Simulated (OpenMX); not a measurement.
# GaN (F-43m) in OpenMX: equation of state

Aim: energy against volume of GaN in PBE, for its equilibrium volume and stiffness.

Everything below comes from runs of OpenMX 3.8.5. Logs are shortened: lines on timing, memory, paths and dates and some standing lists are left out, and cuts for length are marked.

### 1 The structure

The structure is cubic, space group F-43m (No. 216). Conventional cell: a = 4.507 Å, b = 4.507 Å, c = 4.507 Å, α = 90.00°, β = 90.00°, γ = 90.00°. Ga (site symmetry -43m) is surrounded by 4 N at 1.95 Å. N (site symmetry -43m) is surrounded by 4 Ga at 1.95 Å.

The cell is a database's computed one.

### 2 Single point, PBE, 11.44 Å³/atom

GaN.dat

```
System.CurrrentDirectory             ./
System.Name                          GaN
DATA.PATH                            ./DFT_DATA13
level.of.stdout                      1
level.of.fileout                     0
Species.Number                       2
<Definition.of.Atomic.Species
  Ga  Ga7.0-s3p2d2           Ga_PBE13
  N   N6.0-s2p2d1            N_PBE13
Definition.of.Atomic.Species>

Atoms.Number                         2
Atoms.SpeciesAndCoordinates.Unit     FRAC
<Atoms.SpeciesAndCoordinates
    1  Ga    0.0000000000    0.0000000000    0.0000000000   6.500  6.500
    2  N     0.2500000000    0.2500000000    0.2500000000   2.500  2.500
Atoms.SpeciesAndCoordinates>

Atoms.UnitVectors.Unit               Ang
<Atoms.UnitVectors
     0.0000000000    2.2535006075    2.2535006075
     2.2535006075    0.0000000000    2.2535006075
     2.2535006075    2.2535006075    0.0000000000
Atoms.UnitVectors>

scf.XcType                           GGA-PBE
scf.SpinPolarization                 off
scf.ElectronicTemperature            580.226
scf.energycutoff                     500.0
scf.maxIter                          100
scf.EigenvalueSolver                 band
scf.Kgrid                            11 11 11
scf.Mixing.Type                      rmm-diisk
scf.Init.Mixing.Weight               0.05
scf.Min.Mixing.Weight                0.001
scf.Max.Mixing.Weight                0.3
scf.Mixing.History                   25
scf.Mixing.StartPulay                8
scf.criterion                        1.0e-8
MD.Type                              nomd
```

Potentials or basis: OpenMX 2013 PBE set, Ga7.0-s3p2d2, N6.0-s2p2d1, fixed grid of 35 × 35 × 35 points.

On the command line:

```console
$ openmx GaN.dat -nt 1 > GaN.std
```

GaN.out:

```text
Required cutoff energy (Ryd) for 3D-grids = 500.0000
      Used cutoff energy (Ryd) for 3D-grids = 500.0162, 500.0162, 500.0162
  Num. of grids of a-, b-, and c-axes = 35, 35, 35

  Num.Grid1.    35
  Num.Grid2.    35
  Num.Grid3.    35

  Cell_Volume =    154.454135655254 (Bohr^3)
  GridVol     =      0.003602428820 (Bohr^3)
  Cell vectors (bohr) of the grid cell (gtv)
    gtv_a =  0.000000000000,  0.121671390379,  0.121671390379
    gtv_b =  0.121671390379,  0.000000000000,  0.121671390379
    gtv_c =  0.121671390379,  0.121671390379,  0.000000000000
    |gtv_a| =  0.172069330427
    |gtv_b| =  0.172069330427
    |gtv_c| =  0.172069330427

***********************************************************

***********************************************************
                  SCF history at MD= 1
***********************************************************

   SCF=   1  NormRD=  1.000000000000  Uele= -11.093495665190
   SCF=   2  NormRD=  2.140533190040  Uele= -11.070477240786
   SCF=   3  NormRD=  2.086954141924  Uele= -11.067292775457
   SCF=   4  NormRD=  1.062944577296  Uele= -11.011894150857
   SCF=   5  NormRD=  0.487847970311  Uele= -10.987854086807
   SCF=   6  NormRD=  0.323413640042  Uele= -10.985518617357
   SCF=   7  NormRD=  0.233672669772  Uele= -10.988313766880
   SCF=   8  NormRD=  0.164486351707  Uele= -10.989492699048
   SCF=   9  NormRD=  0.011075181914  Uele= -10.986152680851
   SCF=  10  NormRD=  0.002121922629  Uele= -10.983604054218
   SCF=  11  NormRD=  0.000352515565  Uele= -10.982643972036
   SCF=  12  NormRD=  0.000009821411  Uele= -10.982622303101
   SCF=  13  NormRD=  0.000003432399  Uele= -10.982614028260
   SCF=  14  NormRD=  0.000000375353  Uele= -10.982616170796
   SCF=  15  NormRD=  0.000000129607  Uele= -10.982616303645
   SCF=  16  NormRD=  0.000000009122  Uele= -10.982616372233
   SCF=  17  NormRD=  0.000000000346  Uele= -10.982616377011

***********************************************************
        Total energy (Hartree) at MD = 1
***********************************************************

  Uele.        -10.982616377011

  Ukin.         94.307697589708
  UH0.       -1277.485491569286
  UH1.           0.035717839469
  Una.         -25.565908339908
  Unl.         -62.005310820501
  Uxc0.         -9.344523509771
  Uxc1.         -9.344523509771
  Ucore.      1202.402205536504
  Uhub.          0.000000000000
  Ucs.           0.000000000000
  Uzs.           0.000000000000
  Uzo.           0.000000000000
  Uef.           0.000000000000
  UvdW           0.000000000000
  Utot.        -87.000136783557

  Note:
[... 19 lines left out ...]
  (see also PRB 72, 045121(2005) for the energy contributions)

  Chemical potential (Hartree)      -0.193786621094

***********************************************************
           Eigenvalues (Hartree) of SCF KS-eq.
***********************************************************

   Chemical Potential (Hatree) =  -0.19378662109375
   Number of States            =  18.00000000000002
   Eigenvalues
              Up-spin           Down-spin

   kloop=0
   k1=  -0.45454 k2=  -0.45455 k3=  -0.45454

    1   -0.79601102979073  -0.79601102979073
    2   -0.74024011285989  -0.74024011285989
    3   -0.74024011057644  -0.74024011057644
    4   -0.72993010477760  -0.72993010477760
    5   -0.72993009182874  -0.72993009182874
    6   -0.68477855059475  -0.68477855059475
    7   -0.49221587609371  -0.49221587609371
    8   -0.27378733366574  -0.27378733366574
    9   -0.27378719386262  -0.27378719386262
   10   -0.04625812596665  -0.04625812596665
   11    0.09229898683594   0.09229898683594
   12    0.15140006706554   0.15140006706554
   13    0.15140014108171   0.15140014108171
   14    0.53585207835682   0.53585207835682
   15    0.53585309277342   0.53585309277342
   [... 17 higher levels ...]

   kloop=1
   k1=  -0.45454 k2=  -0.45455 k3=  -0.36363

    1   -0.79597716645262  -0.79597716645262
    2   -0.74014997450363  -0.74014997450363
    3   -0.73955331982989  -0.73955331982989
    4   -0.73107260490707  -0.73107260490707
    5   -0.72976109383332  -0.72976109383332
    6   -0.68766254075115  -0.68766254075115
    7   -0.47931580493162  -0.47931580493162
    8   -0.28836956473830  -0.28836956473830
    9   -0.28110950416604  -0.28110950416604
   10   -0.03283732175300  -0.03283732175300
   11    0.07298499206435   0.07298499206435
   12    0.14863738158366   0.14863738158366
   13    0.16679018360524   0.16679018360524
   14    0.43577216061120   0.43577216061120
   15    0.56828622327671   0.56828622327671
   [... 17 higher levels ...]

   [... 663 further k-points ...]

   kloop=665
   k1=   0.00000 k2=  -0.00000 k3=   0.00000

    1   -0.82531887250043  -0.82531887250043
    2   -0.74314103675479  -0.74314103675479
    3   -0.74307305506233  -0.74307305506233
    4   -0.74307304866374  -0.74307304866374
    5   -0.73187445425673  -0.73187445425673
    6   -0.73187444913755  -0.73187444913755
    7   -0.23686962753933  -0.23686962753933
    8   -0.23680552983726  -0.23680552983726
    9   -0.23680552513444  -0.23680552513444
   10   -0.15414244251488  -0.15414244251488
   11    0.14669785024624   0.14669785024624
   12    0.14669785560760   0.14669785560760
   13    0.14702348142371   0.14702348142371
   14    0.49947671751678   0.49947671751678
   15    0.66687745451026   0.66687745451026
   [... 17 higher levels ...]

***********************************************************
                   Mulliken populations
***********************************************************

  Total spin moment (muB)   0.000000000

                    Up spin      Down spin     Sum           Diff
      1   Ga      6.065493419  6.065493419  12.130986839   0.000000000
      2    N      2.934506581  2.934506581   5.869013161   0.000000000

 Sum of MulP: up   =     9.00000 down          =     9.00000
              total=    18.00000 ideal(neutral)=    18.00000

  Decomposed Mulliken populations

    1   Ga          Up spin      Down spin     Sum           Diff
            multiple
  s           0    0.514941119  0.514941119   1.029882238   0.000000000
   sum over m      0.514941119  0.514941119   1.029882238   0.000000000
  s           1    0.011342121  0.011342121   0.022684242   0.000000000
   sum over m      0.011342121  0.011342121   0.022684242   0.000000000
  s           2   -0.007168652 -0.007168652  -0.014337303   0.000000000
   sum over m     -0.007168652 -0.007168652  -0.014337303   0.000000000
   sum over m+mul  0.519114588  0.519114588   1.038229176   0.000000000
  px          0    0.194980483  0.194980483   0.389960966   0.000000000
  py          0    0.194980513  0.194980513   0.389961027   0.000000000
  pz          0    0.194980513  0.194980513   0.389961027   0.000000000
   sum over m      0.584941510  0.584941510   1.169883020   0.000000000
  px          1    0.010038240  0.010038240   0.020076479   0.000000000
  py          1    0.010038307  0.010038307   0.020076614   0.000000000
  pz          1    0.010038311  0.010038311   0.020076623   0.000000000
   sum over m      0.030114858  0.030114858   0.060229716   0.000000000
   sum over m+mul  0.615056368  0.615056368   1.230112736   0.000000000
  d3z^2-r^2   0    0.998819419  0.998819419   1.997638839   0.000000000
  dx^2-y^2    0    0.998819404  0.998819404   1.997638808   0.000000000
  dxy         0    0.995705090  0.995705090   1.991410179   0.000000000
  dxz         0    0.995705088  0.995705088   1.991410175   0.000000000
  dyz         0    0.995705084  0.995705084   1.991410168   0.000000000
   sum over m      4.984754085  4.984754085   9.969508169   0.000000000
  d3z^2-r^2   1   -0.009623968 -0.009623968  -0.019247937   0.000000000
  dx^2-y^2    1   -0.009623929 -0.009623929  -0.019247859   0.000000000
  dxy         1   -0.011394636 -0.011394636  -0.022789272   0.000000000
  dxz         1   -0.011394612 -0.011394612  -0.022789225   0.000000000
  dyz         1   -0.011394475 -0.011394475  -0.022788950   0.000000000
   sum over m     -0.053431621 -0.053431621  -0.106863243   0.000000000
   sum over m+mul  4.931322463  4.931322463   9.862644927   0.000000000

    2    N          Up spin      Down spin     Sum           Diff
            multiple
  s           0    0.830352256  0.830352256   1.660704511   0.000000000
   sum over m      0.830352256  0.830352256   1.660704511   0.000000000
  s           1   -0.000811871 -0.000811871  -0.001623741   0.000000000
   sum over m     -0.000811871 -0.000811871  -0.001623741   0.000000000
   sum over m+mul  0.829540385  0.829540385   1.659080770   0.000000000
  px          0    0.702036609  0.702036609   1.404073218   0.000000000
  py          0    0.702036852  0.702036852   1.404073704   0.000000000
  pz          0    0.702036882  0.702036882   1.404073763   0.000000000
   sum over m      2.106110343  2.106110343   4.212220685   0.000000000
  px          1   -0.004904379 -0.004904379  -0.009808758   0.000000000
  py          1   -0.004904370 -0.004904370  -0.009808739   0.000000000
  pz          1   -0.004904371 -0.004904371  -0.009808743   0.000000000
   sum over m     -0.014713120 -0.014713120  -0.029426240   0.000000000
   sum over m+mul  2.091397223  2.091397223   4.182794446   0.000000000
  d3z^2-r^2   0    0.002172442  0.002172442   0.004344884   0.000000000
  dx^2-y^2    0    0.002172446  0.002172446   0.004344892   0.000000000
  dxy         0    0.003074694  0.003074694   0.006149388   0.000000000
  dxz         0    0.003074694  0.003074694   0.006149388   0.000000000
  dyz         0    0.003074697  0.003074697   0.006149394   0.000000000
   sum over m      0.013568973  0.013568973   0.027137946   0.000000000
   sum over m+mul  0.013568973  0.013568973   0.027137946   0.000000000

***********************************************************
       xyz-coordinates (Ang) and forces (Hartree/Bohr)
***********************************************************

<coordinates.forces
  2
    1    Ga     0.00000   0.00000   0.00000  -0.000354473384 -0.000354405332 -0.000354426678
    2     N     1.12675   1.12675   1.12675   0.000357897941  0.000357829627  0.000357851060
coordinates.forces>

***********************************************************
       Fractional coordinates of the final structure
***********************************************************

     1     Ga     0.00000000000000   0.00000000000000   0.00000000000000
     2      N     0.25000000000000   0.25000000000000   0.25000000000000
```

Wall time 92 s (1 thread of Arm Neoverse V2, shared host); peak memory 0.72 GiB.

The run converged, but a check on its numbers failed (symmetry, net force, bounds or a known fault of this set-up), so they aren't taken as properties of the crystal.

Caveat: the basis has few d functions beyond the semicore shells, which can make volumes several per cent too large; the basis of atomic orbitals isn't converged, which shifts pressures, moduli and gaps.

### 3 Single point, PBE, 11.21 Å³/atom (volume scaled by 0.98)

GaN.dat: that of step 2 with these lines changed.

```diff
@@ -20,5 +20,5 @@
 <Atoms.UnitVectors
-     0.0000000000    2.2535006075    2.2535006075
-     2.2535006075    0.0000000000    2.2535006075
-     2.2535006075    2.2535006075    0.0000000000
+     0.0000000000    2.2383759866    2.2383759866
+     2.2383759866    0.0000000000    2.2383759866
+     2.2383759866    2.2383759866    0.0000000000
 Atoms.UnitVectors>
@@ -28,3 +28,2 @@
 scf.ElectronicTemperature            580.226
-scf.energycutoff                     500.0
 scf.maxIter                          100
@@ -40 +39,3 @@
 MD.Type                              nomd
+scf.Ngrid                            35 35 35
+scf.energycutoff                     500.0
```

Potentials or basis: OpenMX 2013 PBE set, Ga7.0-s3p2d2, N6.0-s2p2d1, fixed grid of 35 × 35 × 35 points.

On the command line:

```console
$ openmx GaN.dat -nt 1 > GaN.std
```

It took 95 s on 1 thread of Arm Neoverse V2, shared host; peak memory 0.73 GiB.

The run converged, but a check on its numbers failed (symmetry, net force, bounds or a known fault of this set-up), so they aren't taken as properties of the crystal.

Caveat: the basis has few d functions beyond the semicore shells, which can make volumes several per cent too large; the basis of atomic orbitals isn't converged, which shifts pressures, moduli and gaps.

### 4 Single point, PBE, 11.67 Å³/atom (volume scaled by 1.02)

GaN.dat: that of step 3 with these lines changed.

```diff
@@ -20,5 +20,5 @@
 <Atoms.UnitVectors
-     0.0000000000    2.2383759866    2.2383759866
-     2.2383759866    0.0000000000    2.2383759866
-     2.2383759866    2.2383759866    0.0000000000
+     0.0000000000    2.2684248875    2.2684248875
+     2.2684248875    0.0000000000    2.2684248875
+     2.2684248875    2.2684248875    0.0000000000
 Atoms.UnitVectors>
```

On the command line:

```console
$ openmx GaN.dat -nt 1 > GaN.std
```

Wall time 91 s (1 thread of Arm Neoverse V2, shared host); peak memory 0.71 GiB.

The run converged, but a check on its numbers failed (symmetry, net force, bounds or a known fault of this set-up), so they aren't taken as properties of the crystal.

Caveat: the basis has few d functions beyond the semicore shells, which can make volumes several per cent too large; the basis of atomic orbitals isn't converged, which shifts pressures, moduli and gaps.

### 5 Single point, PBE, 10.99 Å³/atom (volume scaled by 0.96)

GaN.dat: that of step 4 with these lines changed.

```diff
@@ -20,5 +20,5 @@
 <Atoms.UnitVectors
-     0.0000000000    2.2684248875    2.2684248875
-     2.2684248875    0.0000000000    2.2684248875
-     2.2684248875    2.2684248875    0.0000000000
+     0.0000000000    2.2230441631    2.2230441631
+     2.2230441631    0.0000000000    2.2230441631
+     2.2230441631    2.2230441631    0.0000000000
 Atoms.UnitVectors>
```

On the command line:

```console
$ openmx GaN.dat -nt 1 > GaN.std
```

It took 97 s on 1 thread of Arm Neoverse V2, shared host; peak memory 0.74 GiB.

The run converged, but a check on its numbers failed (symmetry, net force, bounds or a known fault of this set-up), so they aren't taken as properties of the crystal.

Caveat: the basis has few d functions beyond the semicore shells, which can make volumes several per cent too large; the basis of atomic orbitals isn't converged, which shifts pressures, moduli and gaps.

### 6 Single point, PBE, 11.90 Å³/atom (volume scaled by 1.04)

GaN.dat: that of step 5 with these lines changed.

```diff
@@ -20,5 +20,5 @@
 <Atoms.UnitVectors
-     0.0000000000    2.2230441631    2.2230441631
-     2.2230441631    0.0000000000    2.2230441631
-     2.2230441631    2.2230441631    0.0000000000
+     0.0000000000    2.2831553320    2.2831553320
+     2.2831553320    0.0000000000    2.2831553320
+     2.2831553320    2.2831553320    0.0000000000
 Atoms.UnitVectors>
```

Potentials or basis: OpenMX 2013 PBE set, Ga7.0-s3p2d2, N6.0-s2p2d1, fixed grid of 35 × 35 × 35 points.

On the command line:

```console
$ openmx GaN.dat -nt 1 > GaN.std
```

Run time: 89 s. Hardware: 1 thread of Arm Neoverse V2, shared host; peak memory 0.7 GiB.

The run converged, but a check on its numbers failed (symmetry, net force, bounds or a known fault of this set-up), so they aren't taken as properties of the crystal.

Caveat: the basis has few d functions beyond the semicore shells, which can make volumes several per cent too large; the basis of atomic orbitals isn't converged, which shifts pressures, moduli and gaps.

### 7 Single point, PBE, 10.76 Å³/atom (volume scaled by 0.94)

GaN.dat: that of step 6 with these lines changed.

```diff
@@ -20,5 +20,5 @@
 <Atoms.UnitVectors
-     0.0000000000    2.2831553320    2.2831553320
-     2.2831553320    0.0000000000    2.2831553320
-     2.2831553320    2.2831553320    0.0000000000
+     0.0000000000    2.2074978911    2.2074978911
+     2.2074978911    0.0000000000    2.2074978911
+     2.2074978911    2.2074978911    0.0000000000
 Atoms.UnitVectors>
```

On the command line:

```console
$ openmx GaN.dat -nt 1 > GaN.std
```

Run time: 98 s. Hardware: 1 thread of Arm Neoverse V2, shared host; peak memory 0.75 GiB.

The run converged, but a check on its numbers failed (symmetry, net force, bounds or a known fault of this set-up), so they aren't taken as properties of the crystal.

Caveat: the basis has few d functions beyond the semicore shells, which can make volumes several per cent too large; the basis of atomic orbitals isn't converged, which shifts pressures, moduli and gaps.

### 8 Single point, PBE, 12.13 Å³/atom (volume scaled by 1.06)

GaN.dat: that of step 7 with these lines changed.

```diff
@@ -20,5 +20,5 @@
 <Atoms.UnitVectors
-     0.0000000000    2.2074978911    2.2074978911
-     2.2074978911    0.0000000000    2.2074978911
-     2.2074978911    2.2074978911    0.0000000000
+     0.0000000000    2.2976981147    2.2976981147
+     2.2976981147    0.0000000000    2.2976981147
+     2.2976981147    2.2976981147    0.0000000000
 Atoms.UnitVectors>
```

On the command line:

```console
$ openmx GaN.dat -nt 1 > GaN.std
```

It took 88 s on 1 thread of Arm Neoverse V2, shared host; peak memory 0.69 GiB.

The run converged, but a check on its numbers failed (symmetry, net force, bounds or a known fault of this set-up), so they aren't taken as properties of the crystal.

Caveat: the basis has few d functions beyond the semicore shells, which can make volumes several per cent too large; the basis of atomic orbitals isn't converged, which shifts pressures, moduli and gaps.

### 9 Equation of state, PBE

Potentials or basis: OpenMX 2013 PBE set, Ga7.0-s3p2d2, N6.0-s2p2d1, fixed grid of 35 × 35 × 35 points.

No new run: the results of the series are fitted here.

What came out:

- Equilibrium volume: 11.91 Å³/atom
- Bulk modulus: 159 GPa
- Pressure derivative of the bulk modulus: 4.9 (rough: it moves with the points fitted)

Energy against volume, from the lowest point:
```
volume (Å³/atom)  energy (meV/atom)
          10.757              67.59
          10.986              41.70
          11.215              22.60
          11.444              10.01
          11.673               2.59
          11.902               0.00
          12.131               2.14
```

Caveat: the basis has few d functions beyond the semicore shells, which can make volumes several per cent too large; volumes in these bases differ from converged ones by about 1 %, for some elements by several; the basis of atomic orbitals isn't converged, which shifts pressures, moduli and gaps.
